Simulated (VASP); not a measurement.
# MoSe2 in VASP: a series of runs

Runs on MoSe2. Level: PBEsol. Tasks: single point.

Program: VASP 6.6.1. These are calculated values, not measurements. Logs are shortened: lines on timing, memory, paths and dates and some standing lists are left out, and cuts for length are marked.

### 1 Starting point

The cell holds a slab with vacuum, 3 atoms: a = 3.288 Å, b = 3.288 Å, c = 21.225 Å, α = 90.00°, β = 90.00°, γ = 120.00°.

### 2 Single point, PBEsol

Contents of INCAR:

```
SYSTEM = MoSe2
PREC = Accurate ; ENCUT = 650
EDIFF = 1E-7 ; ISMEAR = 0
SIGMA = 0.05 ; LREAL = .FALSE.
LASPH = .TRUE. ; NELM = 120
ALGO = Normal ; ISIF = 2
LWAVE = .FALSE. ; LCHARG = .FALSE.
LDIPOL = .TRUE. ; IDIPOL = 3
DIPOL = 0.5 0.5 0.500 ; GGA = PS
NBANDS = 24 ; LVHAR = .TRUE.
LVACPOTAV = .TRUE.
```

Contents of KPOINTS:

```
Automatic mesh
0
G
  13 13 1
  0 0 0
```

Contents of POSCAR:

```
MoSe2
1.0
    3.2880000000      0.0000000000      0.0000000000
   -1.6440000000      2.8474915300      0.0000000000
    0.0000000000      0.0000000000     21.2250000000
Se Mo
2 1
Direct
    0.3333333333      0.6666666667      0.4240282686
    0.3333333333      0.6666666667      0.5759717314
    0.6666666667      0.3333333333      0.5000000000
```

Potentials or basis: VASP PAW PBE potentials, release 64 (Se, Mo_sv).

Command:

```
cat potpaw_PBE.64/Se/POTCAR potpaw_PBE.64/Mo_sv/POTCAR > POTCAR
mpirun -np 1 vasp_std > vasp.out
```

OUTCAR:

```text
SYSTEM = MoSe2
   PREC = Accurate
   ENCUT = 650
   EDIFF = 1E-7
   ISMEAR = 0
   LREAL = .FALSE.
   LASPH = .TRUE.
   NELM = 120
   ISIF = 2
   GGA = PS

 Found     21 irreducible k-points:

 Following reciprocal coordinates:
            Coordinates               Weight
  0.000000  0.000000  0.000000      1.000000
  0.076923 -0.000000  0.000000      6.000000
  0.153846  0.000000  0.000000      6.000000
  0.230769  0.000000  0.000000      6.000000
  0.307692  0.000000  0.000000      6.000000
  0.384615  0.000000  0.000000      6.000000
   k-points           NKPTS =     21   k-points in BZ     NKDIM =     21   number of bands    NBANDS=     24
   number of dos      NEDOS =    301   number of ions     NIONS =      3
   total plane-waves  NPLWV = 141120
   dimension x,y,z NGX =    28 NGY =   28 NGZ =  180
   dimension x,y,z NGXF=    56 NGYF=   56 NGZF=  360
   ions per type =               2   1
   NGX,Y,Z   is equivalent  to a cutoff of  14.16, 14.16, 14.10 a.u.
   NGXF,Y,Z  is equivalent  to a cutoff of  28.31, 28.31, 28.20 a.u.
 SYSTEM =  MoSe2
   PREC   = accura    normal or accurate (medium, high low for compatibility)
   ISTART =      0    job   : 0-new  1-cont  2-samecut
   ICHARG =      2    charge: 1-file 2-atom 10-const
   ISPIN  =      1    spin polarized calculation?
   LNONCOLLINEAR =      F non collinear calculations
   LSORBIT =      F    spin-orbit coupling
   LASPH  =      T    aspherical Exc in radial PAW
   ENCUT  =  650.0 eV  47.77 Ry    6.91 a.u.   6.84  6.84 44.12*2*pi/ulx,y,z
   NELM   =    120;   NELMIN=  2; NELMDL= -5     # of ELM steps
   EDIFF  = 0.1E-06   stopping-criterion for ELM
   LREAL  =      F    real-space projection
   EDIFFG = 0.1E-05   stopping-criterion for IOM
   NSW    =      0    number of steps for IOM
   IBRION =     -1    ionic relax: 0-MD 1-quasi-New 2-CG
   NFREE  =      0    steps in history (QN), initial steepest desc. (CG)
   ISIF   =      2    stress and relaxation
   ISYM   =      2    0-nonsym 1-usesym 2-fastsym
   POTIM  = 0.5000    time-step for ionic-motion
   TEBEG  =    0.0;   TEEND  =   0.0 temperature during run
   PSTRESS=    0.0 pullay stress
   NELECT =      26.0000    total number of electrons
   NUPDOWN=      -1.0000    fix difference up-down
   EMIN   =  10.00;   EMAX   =-10.00  energy-range for DOS
   EFERMI =   0.00;   METHOD = LEGACY
   ISMEAR =     0;   SIGMA  =   0.05  broadening in eV -4-tet -1-fermi 0-gaus
   EFERMI_NEDOS =   21; number of points for ismear=-14 and -15
   IALGO  =     38    algorithm
   IMIX   =      4    mixing-type and parameters
     AMIX     =   0.40;   BMIX     =  1.00
     AMIX_MAG =   1.60;   BMIX_MAG =  1.00
  volume/ion in A,a.u.               =      66.24       447.01
  Fermi-wavevector in a.u.,A,eV,Ry     =   0.831097  1.570547  9.397857  0.690723
  Thomas-Fermi vector in A             =   1.943927
   LORBIT       =      0    0 simple, 1 ext, 2 COOP (PROOUT), +10 PAW based schemes
   GGA     = PS    functional components
   LHFCALC =     F    Hartree Fock is set to
   AEXX    =    0.0000 exact exchange contribution
   IVDW    =     0    specifies the selected vdW correction
   LEPSILON=     F    determine dielectric tensor
   LRPA    =     F    only Hartree local field effects (RPA)
 non-spin polarized calculation
 Gauss-broadening in eV      SIGMA  =   0.05
  energy-cutoff  :      650.00
  volume of cell :      198.72
 maximum number of plane-waves:      7506
 NGX is ok and might be reduce to    28
   NGX = 13   NGY = 13   NGZ = 89

 dipolmoment           0.000000      0.000000      0.000000 electrons x Angstroem

 number of electron      26.0000001 magnetization

 dipolmoment           0.000000      0.000000     -0.000000 electrons x Angstroem

 Free energy of the ion-electron system (eV)
  ---------------------------------------------------
  ext. energy  EPLUGINS =         0.00000000
  ---------------------------------------------------
  free energy    TOTEN  =       -21.55201897 eV

  energy without entropy =      -21.55201897  energy(sigma->0) =      -21.55201897

 E-fermi :  -1.8043     XC(G=0):  -3.7277

 val. band max:       -2.0899840965   @ k =   0.3077   0.3077   0.0000
 cond. band min:      -0.4847282019   @ k =   0.3077   0.3077   0.0000
 fundamental gap:      1.6052558946
 Fermi energy:        -1.8042857486

 k-point     1 :       0.0000    0.0000    0.0000
  band No.  band energies     occupation
      1     -62.6493      2.00000
      2     -36.8630      2.00000
      3     -36.6800      2.00000
      4     -36.6800      2.00000
      5     -16.4038      2.00000
      6     -15.2025      2.00000
      7      -7.5923      2.00000
      8      -4.3840      2.00000
      9      -4.3840      2.00000
     10      -3.7021      2.00000
     11      -3.2961      2.00000
     12      -3.2961      2.00000
     13      -2.1139      2.00000
     14       1.0065      0.00000
     15       1.0065      0.00000
     16       1.3700      0.00000
     17       1.3700      0.00000
     18       2.8888      0.00000
     19       3.2038      0.00000
     20       3.6807      0.00000
     21       4.1870      0.00000
     22       4.8427      0.00000
     23       5.7811      0.00000
     24       6.6158      0.00000

 k-point     2 :       0.0769   -0.0000    0.0000
  band No.  band energies     occupation
      1     -62.6478      2.00000
      2     -36.8595      2.00000
      3     -36.6964      2.00000
      4     -36.6837      2.00000
      5     -16.3196      2.00000
      6     -15.1610      2.00000
      7      -7.4927      2.00000
      8      -4.5933      2.00000
      9      -4.2977      2.00000
     10      -4.0879      2.00000
     11      -3.4344      2.00000
     12      -3.0267      2.00000
     13      -2.1475      2.00000
     14       0.7625      0.00000
     15       0.9840      0.00000
     16       1.1470      0.00000
     17       1.2329      0.00000
     18       3.0879      0.00000
     19       3.3178      0.00000
     20       3.8856      0.00000
     21       4.5086      0.00000
     22       4.9525      0.00000
     23       5.8944      0.00000
     24       7.1250      0.00000

 k-point     3 :       0.1538    0.0000    0.0000
  band No.  band energies     occupation
      1     -62.6437      2.00000
      2     -36.8497      2.00000
      3     -36.7418      2.00000
      4     -36.6940      2.00000
      5     -16.0775      2.00000
      6     -15.0418      2.00000
      7      -7.2252      2.00000
      8      -5.1109      2.00000
      9      -4.6646      2.00000
     10      -4.0523      2.00000
     11      -3.7728      2.00000
     12      -2.9029      2.00000
     13      -2.3085      2.00000
     14       0.3768      0.00000
     15       0.4752      0.00000
     16       0.8981      0.00000
     17       1.4789      0.00000
     18       3.4499      0.00000
     19       3.6456      0.00000
     20       4.2636      0.00000
     21       5.2685      0.00000
     22       5.3574      0.00000
     23       6.2599      0.00000
     24       7.6335      0.00000

 k-point     4 :       0.2308    0.0000    0.0000
  band No.  band energies     occupation
      1     -62.6380      2.00000
      2     -36.8359      2.00000
      3     -36.8052      2.00000
      4     -36.7084      2.00000
      5     -15.7090      2.00000
      6     -14.8612      2.00000
      7      -6.9307      2.00000
      8      -5.6872      2.00000
      9      -5.2931      2.00000
     10      -4.1735      2.00000
     11      -3.6899      2.00000
     12      -3.1181      2.00000
     13      -2.6589      2.00000
     14       0.0584      0.00000
     15       0.5140      0.00000
     16       0.6136      0.00000
     17       1.8393      0.00000
     18       3.9274      0.00000
     19       4.1629      0.00000
     20       4.7748      0.00000
     21       5.7540      0.00000
     22       5.9820      0.00000
     23       6.8848      0.00000
     24       7.0638      0.00000

 k-point     5 :       0.3077    0.0000    0.0000
  band No.  band energies     occupation
      1     -62.6319      2.00000
      2     -36.8717      2.00000
      3     -36.8212      2.00000
      4     -36.7237      2.00000
      5     -15.2722      2.00000
      6     -14.6502      2.00000
      7      -7.0154      2.00000
      8      -5.9349      2.00000
      9      -5.9322      2.00000
     10      -4.5352      2.00000
     11      -3.4268      2.00000
     12      -3.2860      2.00000
     13      -2.9745      2.00000
     14       0.0719      0.00000
     15       0.1996      0.00000
     16       1.0477      0.00000
     17       2.1210      0.00000
     18       4.4790      0.00000
     19       4.8055      0.00000
     20       5.4325      0.00000
     21       5.7945      0.00000
     22       6.0686      0.00000
     23       6.6297      0.00000
     24       6.6694      0.00000

 k-point     6 :       0.3846    0.0000    0.0000
  band No.  band energies     occupation
      1     -62.6268      2.00000
      2     -36.9263      2.00000
      3     -36.8089      2.00000
      4     -36.7364      2.00000
      5     -14.8598      2.00000
      6     -14.4562      2.00000
      7      -7.4648      2.00000
      8      -6.4818      2.00000
      9      -5.9217      2.00000
     10      -4.8005      2.00000
     11      -3.6417      2.00000
     12      -2.9516      2.00000
     13      -2.9425      2.00000
     14       0.0154      0.00000
     15       0.2370      0.00000
     16       1.4812      0.00000
     17       2.2939      0.00000
     18       4.4532      0.00000
     19       5.2435      0.00000
     20       5.2899      0.00000
     21       6.0478      0.00000
     22       6.2877      0.00000
     23       7.0261      0.00000
     24       7.2013      0.00000

 [... further k-points ...]

------------------------ aborting loop because EDIFF is reached ----------------------------------------

  FORCE on cell =-STRESS in cart. coord.  units (eV):
  Direction    XX          YY          ZZ          XY          YZ          ZX
  --------------------------------------------------------------------------------------
  -------------------------------------------------------------------------------------
  Total        0.5142023      0.5142023      2.6529210      0.0000000     -0.0000000      0.0000000
  in kB        4.1457455      4.1457455     21.3891219      0.0000000     -0.0000000      0.0000000
  external PRESSURE =       9.8935376 kB  Pullay stress =       0.0000000 kB

 VOLUME and BASIS-vectors are now :
 -----------------------------------------------------------------------------
  energy-cutoff  :      650.00
  volume of cell :      198.72
      direct lattice vectors                 reciprocal lattice vectors
     3.288000000  0.000000000  0.000000000     0.304136253  0.175593147  0.000000000
    -1.644000000  2.847491530  0.000000000     0.000000000  0.351186295  0.000000000
     0.000000000  0.000000000 21.225000000     0.000000000  0.000000000  0.047114252

 POSITION                                       TOTAL-FORCE (eV/Angst)
 -----------------------------------------------------------------------------------
     -0.00000      1.89833      9.00000         0.000000     -0.000000     -0.826607
     -0.00000      1.89833     12.22500         0.000000     -0.000000      0.826607
      1.64400      0.94916     10.61250        -0.000000      0.000000      0.000000
 -----------------------------------------------------------------------------------
    total drift:                               -0.000000      0.000000     -0.000000

  FREE ENERGIE OF THE ION-ELECTRON SYSTEM (eV)
  ---------------------------------------------------
  free  energy   TOTEN  =       -21.5520189703 eV

  energy  without entropy=      -21.5520189703  energy(sigma->0) =      -21.55201897

 vacuum level on the upper side and lower side of the slab         3.462         3.462
```

Wall time 2.3 min (1 thread of Intel Xeon Platinum 8488C (Sapphire Rapids), shared host); peak memory 0.43 GiB.

The run converged, but some of its settings lie outside the range that counts as converged, so its numbers aren't taken as properties of the slab.

What came out:

| Quantity | Value |
| --- | --- |
| Free energy | -21.5520 eV |
| Largest force | 0.827 eV/Å |
| Band gap on the k mesh | 1.61 eV, direct |
| Ionisation potential of the upper face | 5.55 eV |

Caveat: the PAW data sets were made with another functional, which shifts forces and pressure a little; the cell's inner coordinates are idealised or old, which leaves forces on the atoms.

### 3 Single point, PBEsol

This run uses another cell than the first one, of 56.88 Å³/atom, 0.859 times its volume.

INCAR is that of step 2.

Contents of KPOINTS:

```
Automatic mesh
0
G
  10 10 1
  0 0 0
```

Contents of POSCAR:

```
MoSe2
1.0
    3.2880000000      0.0000000000      0.0000000000
   -1.6440000000      2.8474915300      0.0000000000
    0.0000000000      0.0000000000     18.2250000000
Se Mo
2 1
Direct
    0.3333333333      0.6666666667      0.4115226337
    0.3333333333      0.6666666667      0.5884773663
    0.6666666667      0.3333333333      0.5000000000
```

Potentials or basis: VASP PAW PBE potentials, release 64 (Se, Mo_sv).

Command:

```
cat potpaw_PBE.64/Se/POTCAR potpaw_PBE.64/Mo_sv/POTCAR > POTCAR
mpirun -np 1 vasp_std > vasp.out
```

Wall time 89 s (1 thread of Intel Xeon Platinum 8488C (Sapphire Rapids), shared host); peak memory 0.36 GiB.

The run converged, but some of its settings lie outside the range that counts as converged, so its numbers aren't taken as properties of the slab.

What came out:

```yaml
Free_energy: -21.5518 eV
Largest_force: 0.826 eV/Å
Band_gap_on_the_k_mesh: 1.68 eV, indirect (least direct gap 1.70 eV)
Ionisation_potential_of_the_upper_face: 5.57 eV
```

Caveat: the PAW data sets were made with another functional, which shifts forces and pressure a little; the cell's inner coordinates are idealised or old, which leaves forces on the atoms.

### 4 Single point, PBEsol

This run uses another cell than the first one, of 47.51 Å³/atom, 0.717 times its volume.

Edit INCAR of step 3 so:

```diff
@@ -1,3 +1,3 @@
 SYSTEM = MoSe2
-PREC = Accurate ; ENCUT = 650
+PREC = Accurate ; ENCUT = 340
 EDIFF = 1E-7 ; ISMEAR = 0
```

Contents of KPOINTS:

```
Automatic mesh
0
G
  3 3 1
  0 0 0
```

Contents of POSCAR:

```
MoSe2
1.0
    3.2880000000      0.0000000000      0.0000000000
   -1.6440000000      2.8474915300      0.0000000000
    0.0000000000      0.0000000000     15.2250000000
Se Mo
2 1
Direct
    0.3333333333      0.6666666667      0.3940886700
    0.3333333333      0.6666666667      0.6059113300
    0.6666666667      0.3333333333      0.5000000000
```

Command:

```
cat potpaw_PBE.64/Se/POTCAR potpaw_PBE.64/Mo_sv/POTCAR > POTCAR
mpirun -np 1 vasp_std > vasp.out
```

Run time: 12 s. Hardware: 1 thread of Intel Xeon Platinum 8488C (Sapphire Rapids), shared host; peak memory 0.17 GiB.

The run converged, but some of its settings lie outside the range that counts as converged, so its numbers aren't taken as properties of the slab.

What came out:

```yaml
Free_energy: -21.6346 eV
Largest_force: 0.617 eV/Å
Band_gap_on_the_k_mesh: 1.41 eV, direct
Ionisation_potential_of_the_upper_face: 5.38 eV
```

Caveat: the k mesh is coarse (spacing up to 0.74 Å⁻¹), so the values aren't converged; the PAW data sets were made with another functional, which shifts forces and pressure a little; the cell's inner coordinates are idealised or old, which leaves forces on the atoms.

### 5 Single point, PBEsol

This run uses another cell than the first one, of 47.51 Å³/atom, 0.717 times its volume.

Edit INCAR of step 4 so:

```diff
@@ -1,3 +1,3 @@
 SYSTEM = MoSe2
-PREC = Accurate ; ENCUT = 340
+PREC = Accurate ; ENCUT = 520
 EDIFF = 1E-7 ; ISMEAR = 0
```

KPOINTS is that of step 4.

POSCAR is that of step 4.

Command:

```
cat potpaw_PBE.64/Se/POTCAR potpaw_PBE.64/Mo_sv/POTCAR > POTCAR
mpirun -np 1 vasp_std > vasp.out
```

Run time: 18 s. Hardware: 1 thread of Intel Xeon Platinum 8488C (Sapphire Rapids), shared host; peak memory 0.23 GiB.

The run converged, but some of its settings lie outside the range that counts as converged, so its numbers aren't taken as properties of the slab.

What came out:

| Item | Value |
| --- | --- |
| Free energy | -21.6368 eV |
| Largest force | 0.615 eV/Å |
| Band gap on the k mesh | 1.41 eV, direct |
| Ionisation potential of the upper face | 5.38 eV |

Caveat: the k mesh is coarse (spacing up to 0.74 Å⁻¹), so the values aren't converged; the PAW data sets were made with another functional, which shifts forces and pressure a little; the cell's inner coordinates are idealised or old, which leaves forces on the atoms.
